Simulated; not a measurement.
GdTlTe2:

```
Tl Gd Te
1.0
     2.24620    1.29684    8.12865
    -2.24620    1.29684    8.12865
     0.00000   -2.59369    8.12865
Tl Gd Te
1 1 2
Direct
  0.50000 0.50000 0.50000
  0.00000 0.00000 0.00000
  0.26159 0.26159 0.26159
  0.73841 0.73841 0.73841
```

The cell comes from a database or a generator and needn't be the stable form of this composition.

```yaml
Program: an electronic-structure code
Task: single point
Functional: PBE
Potentials_or_basis: built-in PAW
Cutoff: "420 eV (not typed: the program's choice for these potentials)"
k_mesh: 7 × 7 × 7
Occupations: fermi-dirac, width 0.05 eV
Spin: collinear spin, ferromagnetic start
Starting_moments: "[0.0, 7.0, 0.0, 0.0] μB"
```

On this cell: pressure 0.3 GPa; largest force 0.016 eV/Å; net moment 6.99 μB per cell; site moments Tl -0.00; Gd +6.92; Te -0.01 μB; band gap on the k mesh none (metal or under the smearing width).

The same run follows on a disturbed copy (atoms moved at random, drawn with an rms of 0.05 Å):

```
CELL_PARAMETERS angstrom
2.24620 1.29684 8.12865
-2.24620 1.29684 8.12865
0.00000 -2.59369 8.12865
ATOMIC_POSITIONS crystal
Tl 0.50391 0.50358 0.49207
Gd 0.00307 0.98474 0.00718
Te 0.26693 0.25896 0.25998
Te 0.74571 0.74089 0.72850
```

Problem. What changes?

Solution. The energy (extrapolated to zero smearing) moves by +3.7 meV/atom; pressure 0.4 GPa; largest force 0.376 eV/Å; net moment 6.99 μB per cell; site moments Tl -0.00; Gd +6.91; Te -0.01 μB; band gap on the k mesh none (metal or under the smearing width).

Forces in eV/Å, atoms in the order of the input:
```
Tl   0.013 -0.008 -0.064
Gd  -0.092  0.207  0.300
Te   0.041 -0.052 -0.175
Te   0.039 -0.147 -0.061
```

Stress tensor (GPa, compression positive):
```
 0.41 -0.02 -0.02
-0.02  0.43 -0.10
-0.02 -0.10  0.48
```

Caveats: a cell with one magnetic atom can't hold antiferromagnetic order, which such compounds often take; without U or exact exchange the f levels are misplaced, which can shift volumes.

Cost: of two timed runs behind this (PBE single point; inputs of 4 atoms), the shorter took 39 s of wall time and the longer 4.3 min, on 2 threads of Arm Neoverse V1. Launch command: `dft run input.yaml --threads 2 --pin off --max-ram 5120MiB --backend cpu --events-out ev --progress --plain --runs-dir out`. The hosts were shared with other jobs. The program was a development build.
